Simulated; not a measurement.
Crystal: CaMg2Bi2.

```
CELL_PARAMETERS angstrom
4.73000 0.00000 0.00000
-2.36500 4.09630 0.00000
0.00000 0.00000 7.68000
ATOMIC_POSITIONS crystal
Bi 0.66667 0.33333 0.75780
Bi 0.33333 0.66667 0.24220
Ca 0.00000 0.00000 0.00000
Mg 0.66667 0.33333 0.37010
Mg 0.33333 0.66667 0.62990
```

| Property | Result |
| --- | --- |
| Program | unnamed code |
| Task | relaxation of cell and atoms |
| Functional | LDA |
| Potentials or basis | built-in PAW |
| Cutoff | 420 eV (not typed: the program's choice for these potentials) |
| k mesh | 7 × 7 × 4 |
| Occupations | fermi-dirac, width 0.05 eV |
| Spin | no spin polarisation |

At the start: volume 29.76 Å³/atom.

**Question.** Where does the relaxation end?

**Answer.** It ends after 5 steps and the volume is 28.38 Å³/atom (-4.6 %); space group P-3m1 (No. 164, to 0.05 Å).

The path:
```csv
step,energy change (eV),largest force (eV/Å),volume (Å³)
1,0.0000,0.1020,148.80
2,-0.0424,0.0501,141.37
3,-0.0436,0.0232,141.85
4,-0.0436,0.0021,141.92
5,-0.0432,0.0020,141.92
```

Final structure:
```yaml
crystal:
  lattice:
    - [4.67693, 0.00000, 0.00000]
    - [-2.33846, 4.05034, 0.00000]
    - [0.00000, 0.00000, 7.49172]
  atoms:
    - { symbol: Bi, position: [0.66667, 0.33333, 0.76358] }
    - { symbol: Bi, position: [0.33333, 0.66667, 0.23642] }
    - { symbol: Ca, position: [0.00000, 0.00000, 0.00000] }
    - { symbol: Mg, position: [0.66667, 0.33333, 0.37052] }
    - { symbol: Mg, position: [0.33333, 0.66667, 0.62948] }
```

Caveat: the plane-wave basis is chosen anew once the cell has moved, so the energies of steps on either side of that aren't comparable; the PAW data sets come from PBE, with cores solved anew for the run's functional, which leaves a small shift of forces and pressure.

Cost: the LDA cell relaxation behind this (5 atoms in its input) took 63 s (wall time) on 2 threads of Intel Xeon at 2.5 GHz (Skylake/Cascade Lake), with a peak memory of 0.49 GiB. Command: `dft run input.yaml --threads 2 --pin off --max-ram 5632MiB --backend cpu --events-out ev --progress --plain --runs-dir out`. The host was shared, so the time is rough. The program was a development build.
